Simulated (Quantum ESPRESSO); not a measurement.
**CaF2 (Fluorite): phonons with LDA**

CaF2 (Fluorite):

```
Ca F
1.0
     0.00000    2.73100    2.73100
     2.73100    0.00000    2.73100
     2.73100    2.73100    0.00000
Ca F
1 2
Direct
  0.00000 0.00000 0.00000
  0.75000 0.75000 0.75000
  0.25000 0.25000 0.25000
```

```yaml
Program: Quantum ESPRESSO 7.5
Task: phonons
Functional: LDA
Potentials_or_basis: JTH 2.0 LDA
Cutoff: 490 eV
Density_cutoff: 2939 eV
k_mesh: 4 × 4 × 4, shifted
Occupations: fermi-dirac, width 0.05 eV
Spin: no spin polarisation
Form_of_the_LDA_correlation: PW92
Mixing_beta: 0.5
Most_SCF_iterations: 120
SCF_threshold: 6e-10 Ry
```

- Electronic dielectric tensor (diagonal): 2.37
- Born charges (mean of the diagonal): Ca +2.39; F -1.15 e
- Highest phonon frequency at Γ, LO-TO splitting left out: 349 cm⁻¹
- Static dielectric tensor (diagonal): 6.84

Levels at points of the mesh, in eV from the valence-band top:
| k point | band 10 | band 11 | band 12 | band 13 | band 14 | band 15 |
| --- | --- | --- | --- | --- | --- | --- |
| (0.12, 0.12, 0.12) | -0.35 | -0.22 | -0.22 | 8.03 | 9.57 | 9.57 |

Phonon frequencies in cm⁻¹ (negative: imaginary):
```
              q point                    frequencies
(0.000, 0.000, 0.000)  7 7 7 290 290 290 349 349 349
```

Electronic dielectric tensor:
```
2.37 0.00 0.00
0.00 2.37 0.00
0.00 0.00 2.37
```

Born effective charge tensors (e):
atom 1, Ca
```
2.39 0.00 0.00
0.00 2.39 0.00
0.00 0.00 2.39
```
atom 2, F
```
-1.15  0.00  0.00
 0.00 -1.15  0.00
 0.00  0.00 -1.15
```
atom 3, F
```
-1.15  0.00  0.00
 0.00 -1.15  0.00
 0.00  0.00 -1.15
```

Optical modes at Γ, degenerate ones joined, polar ones without the macroscopic field:
| cm⁻¹ | components | symmetry | active in | IR intensity, summed ((D/Å)²/amu) |
| --- | --- | --- | --- | --- |
| 290 | 3 | T1u | IR | 19.71 |
| 349 | 3 | T2g | Raman | 0.00 |

Zone-centre frequencies without and with the macroscopic field along z (cm⁻¹):
```tsv
	optical modes in rising order
without	290 290 290 349 349 349
with the field	290 290 349 349 349 493
```

Static dielectric tensor, electrons and zone-centre modes:
```
6.84 0.00 0.00
0.00 6.84 0.00
0.00 0.00 6.84
```

Run time: 81 s on 1 thread of Intel(R) Xeon(R) Platinum 8488C (Sapphire Rapids) (shared host), peak memory 0.1 GiB.

Caveat: the k mesh is coarse; the Born charges break their sum rule by 0.09 e, a sign of too thin a mesh.
